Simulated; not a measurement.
The system is CaH2O2 (Portlandite).

```
Ca O H
1.0
     3.58900    0.00000    0.00000
    -1.79450    3.10817    0.00000
     0.00000    0.00000    4.91100
Ca O H
1 2 2
Direct
  0.00000 0.00000 0.00000
  0.66667 0.33333 0.23410
  0.33333 0.66667 0.76590
  0.66667 0.33333 0.42850
  0.33333 0.66667 0.57150
```

```yaml
Program: an electronic-structure code
Task: relaxation of cell and atoms
Functional: PBEsol
Potentials_or_basis: built-in PAW
Cutoff: "420 eV (not typed: the program's choice for these potentials)"
k_mesh: 9 × 9 × 6
Occupations: fermi-dirac, width 0.05 eV
Spin: no spin polarisation
```

At the start: volume 10.96 Å³/atom.

Task: Where does the relaxation end?

Result: It ends after 9 steps and the volume is 10.48 Å³/atom (-4.4 %); space group P-3m1 (No. 164, to 0.05 Å).

Step by step:
```
step  energy change (eV)  largest force (eV/Å)  volume (Å³)
   1              0.0000                1.0904        54.78
   2             -0.0349                0.3364        52.61
   3             -0.0360                0.0369        52.87
   4             -0.0370                0.0132        52.70
   5             -0.0369                0.0004        52.73
   6             -0.0311                0.0021        52.73
   7             -0.0324                0.0021        52.42
   8             -0.0326                0.0002        52.39
   9             -0.0314                0.0006        52.39
```

Final structure:
```
Ca O H
1.0
     3.56108    0.00000    0.00000
    -1.78054    3.08399    0.00000
     0.00000    0.00000    4.77021
Ca O H
1 2 2
Cartesian
  0.0000 0.0000 0.0000
  1.7805 1.0280 1.1388
  0.0000 2.0560 3.6314
  1.7805 1.0280 2.1140
  0.0000 2.0560 2.6562
```

Caveat: the plane-wave basis is chosen anew once the cell has moved, so the energies of steps on either side of that aren't comparable; the pressure holds a Pulay correction of +0.6 GPa for the finite cutoff; the PAW data sets come from PBE, with cores solved anew for the run's functional, which leaves a small shift of forces and pressure.

The PBEsol cell relaxation behind this (5 atoms in its input) needed 14 s of wall time on 2 threads of Arm Neoverse V2, with a peak memory of 0.35 GiB. The command was `dft run input.yaml --threads 2 --pin off --max-ram 5632MiB --backend cpu --events-out ev --progress --plain --runs-dir out`. The host was shared, and the program was a development build.
